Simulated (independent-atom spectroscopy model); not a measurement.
k-ratios are calculated against notional pure-element standards by Monte Carlo with 8000 tracks; absorption is included, secondary fluorescence is not, and H to Be give no line.

Question: At 25 keV and take-off angle 52.5° a compound of density 6.647 g/cm³ gives the k-ratios Pr Lα 0.641, As Lα 0.127. It holds only these elements. What is its simplest formula?

Answer: The composition follows by iterating the matrix correction: PrAs, with mass fractions Pr 65.3 %, As 34.7 %. The matrix corrections, mass fraction over k-ratio, are Pr 1.02, As 2.73; the escaping fractions of the generated X-rays are Pr 0.88, As 0.20.

Run: 7.3 s of CPU time on 1 thread of Intel(R) Xeon(R) Processor @ 2.60GHz (shared host), peak memory 0.87 GiB. The time includes the standards where they had not yet been cached.
